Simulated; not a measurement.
**What DFT gives for RbCuO**

```
Rb Cu O
1.0
    -4.82043    4.82043    2.92957
     4.82043   -4.82043    2.92957
     4.82043    4.82043   -2.92957
Rb Cu O
4 4 4
Direct
  0.25000 0.43000 0.18000
  0.57000 0.75000 0.82000
  0.25000 0.07000 0.82000
  0.93000 0.75000 0.18000
  0.89700 0.10000 0.49700
  0.90000 0.39700 0.79700
  0.60300 0.40000 0.50300
  0.60000 0.10300 0.20300
  0.75000 0.93000 0.18000
  0.07000 0.25000 0.82000
  0.75000 0.57000 0.82000
  0.43000 0.25000 0.18000
```

Method: PBE, with U_eff = 4.35 eV on Cu d (all-electron-ortho-atomic projectors), no spin polarisation; PAW, plane waves to 420 eV, 5×5×5 Γ-centred mesh, fermi-dirac occupations (width 0.1 eV), atoms fixed.

Q: Which orbitals make up the band edges?

A: Within 0.7 eV of the edges, the states project mainly on O p (73 %) and Cu d (18 %) below the gap and on O p (37 %), Cu s (18 %) and Rb s (16 %) above it.

Q: Metal or insulator? Give the gap.

A: The gap is 1.42 eV, indirect (the least direct gap found is 1.44 eV).

Q: What does the stress say?

A: The pressure is -1.4 GPa (compression positive), so with the atoms held at these fractions the cell would first shrink; the forces are large, so a full relaxation may end otherwise. The principal stresses -3.2, -3.2, 2.2 GPa differ, so its shape would change too.

Q: Where is the largest force?

A: The largest is on O11 (and as large on other atoms): 4.22 eV/Å, components (-4.22, -0.01, 0.00). It makes 41° with the line to a nearest neighbour, Cu7 at 2.17 Å, pointing towards it.

Origin: a database entry at a rescaled volume. Caveats: forces this large suggest misplaced atoms in the database entry; atoms or cell far from equilibrium.

Run time: the run behind this (12 atoms in its input) took 2.2 min of wall time on one thread (processor not recorded). The program was a development build.
